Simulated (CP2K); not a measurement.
# HgS under changes of volume

One of the cells (25.047 Å³/atom); the others are scaled copies at fixed shape and fractional positions:

```xyz
2
Lattice="4.1378 0.0000 0.0000 2.0689 3.5834 0.0000 2.0689 1.1945 3.3785" Properties=species:S:1:pos:R:3 pbc="T T T"
Hg    0.0000    0.0000    0.0000
S     6.2067    3.5834    2.5339
```

Measurements of this composition are mostly on another form, of space group No. 152.

| Property | Result |
| --- | --- |
| Program | CP2K 2026.2 |
| Functional | WC |
| Potentials or basis | POTENTIAL_UZH Hg GTH-PBE-q12, S GTH-PBE-q6; TZVP-MOLOPT-PBE-GTH basis |
| Density cutoff | 6123 eV |
| k mesh | 8 × 8 × 8 |
| Occupations | fermi-dirac, width 0.1 eV |
| Spin | no spin polarisation |

```csv
volume (Å³/atom),energy over the lowest point (meV/atom),pressure (GPa)
23.544,49.80,7.3
24.045,29.89,5.4
24.546,15.53,3.8
25.047,6.11,2.3
25.548,?,?
26.049,0.00,-0.2
26.550,2.41,-1.3
```

Q: What does the run at 25.548 Å³/atom give?

A: Energy over the lowest point 1.10 meV/atom; pressure 1.0 GPa.

Worked out: A Birch-Murnaghan fit of order 3 (a polynomial in V^(-2/3)) to the other rows has its minimum at 25.95 Å³/atom with B0 = V·E''(V) = 59 GPa and B' = 4.9. It gives 1.09 meV/atom at 25.548 Å³/atom, against the run's 1.10, and -dE/dV = 1.0 GPa, against 1.0.

Energies are extrapolated to zero smearing.

Caveats: the potentials were made for another functional, which shifts forces and pressure; the basis of atomic orbitals isn't converged, which shifts pressures, moduli and gaps.

Cost: 7 timed runs behind this (WC single point; inputs of 2 atoms) took 16 to 20 s of wall time each (median 17 s), on 2 threads of Arm Neoverse V1. Launch command: `OMP_NUM_THREADS=2 cp2k.psmp -i hgs_eos.inp -o hgs_eos.out`. The hosts were shared, so the times are rough.
